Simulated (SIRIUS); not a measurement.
Runs of SIRIUS 7.12.0 on HfN. Symmetry: Fm-3m, No. 225, cubic system. The conventional cell has a = 4.512 Å, b = 4.512 Å, c = 4.512 Å, α = 90.00°, β = 90.00°, γ = 90.00°. Hf (site symmetry m-3m) has 6 N at 2.26 Å as nearest neighbours. Around N (site symmetry m-3m) lie 6 Hf at 2.26 Å. 

```csv
task,level,cell,cutoff (eV),muffin tin radii,basis cutoff (gk_cutoff),cutoff of density and potential (pw_cutoff),smallest sphere radius times basis cutoff,reference energy of the basis,gap on the mesh (eV),V0 of scaled cells (Å³/atom),B0 (GPa)
equation of state,PBEsol,as given,282,"Hf 2.56, N 1.54 bohr",4.55 1/bohr,24 1/bohr,7.01,-,-,11.41,284
single point,PBEsol,as given,282,"Hf 2.56, N 1.54 bohr",4.55 1/bohr,24 1/bohr,7.01,0.48 Ha,none,-,-
single point,PBEsol,atoms moved at random,308,"Hf 2.44, N 1.47 bohr",4.76 1/bohr,25 1/bohr,7,0.51 Ha,none,-,-
equation of state,AM05,as given,282,"Hf 2.56, N 1.54 bohr",4.55 1/bohr,24 1/bohr,7.01,-,-,(a),284
```

Alike in all rows: potentials or basis all-electron FP-LAPW, apw+lo standard; no spin polarisation; k mesh 10 × 10 × 10; smearing fermi-dirac 0.05 eV.

Fill in the values left out.

(a) 11.36.

A k mesh can miss the band edges, and the runs leave out spin-orbit coupling on Hf.

A gap of «none» marks a metal or a gap under the smearing width.

Wall times with 2 atoms in the input: PBEsol single point (2 runs), 3.6 to 13 min each; AM05 equation of state, 11 min; PBEsol equation of state, 23 min. They ran on one thread of AMD EPYC 7571 or Arm Neoverse V2. This isn't a like-for-like benchmark. The hosts were shared with other jobs.
